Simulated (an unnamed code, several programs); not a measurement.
A 9-atom cell of SiO2 started from a crystallographic database, relaxed with r2SCAN in the unnamed code (plane waves, PAW): space group P6_222 (No. 180), hexagonal; a = 5.059 Å, c = 5.541 Å in the conventional setting, 13.65 Å³ an atom. Si has 4 O at 1.61 Å; O has 2 Si at 1.61 Å. The cell was then scaled with its shape and fractional coordinates held, which makes it stiffer than a relaxed compression. Calculated for a static, non-magnetic cell.

```csv
V (Å³/atom),E (meV/atom)
12.828,32.35
13.646,0.00
14.056,6.91
14.465,26.39
```

Task: Pass a cubic E = c₀ + c₁u + c₂u² + c₃u³, with u = V − 13.749 Å³, through these points.

Result: c₀ = 0.43, c₁ = +8.604, c₂ = 42.271, c₃ = -5.1029 (meV and Å³).

Task: Where is the minimum, and what bulk modulus follows?

Result: dE/du = 0 at u = -0.100, so V₀ = 13.65 Å³. B = V₀ d²E/dV² = 13.65 × (2c₂ + 6c₃u) = 13.65 × 87.602 = 1196 meV/Å³, and 1 meV/Å³ is 0.16022 GPa: 192 GPa. A third-order Birch-Murnaghan fit to all five points gives 13.65 Å³ and 190 GPa.

Task: Predict the energy and the pressure at the withheld volume, 13.237 Å³.

Result: With u = -0.512: E ≈ 7.79 meV and P = −dE/dV ≈ +6.20 GPa. The run gives 7.70 meV and, from its stress, +6.17 GPa.

Cost: 5 of the runs behind this (r2SCAN single point; inputs of 9 atoms) needed 6.4 to 7.8 s of wall time each (median 7.3 s), on 2 threads of Arm Neoverse V2. Launch command: `dft run input.yaml --threads 2 --pin off --max-ram 3686MiB --backend cpu --events-out ev --progress --plain --runs-dir out`. The hosts were shared, and the unnamed code was a development build.
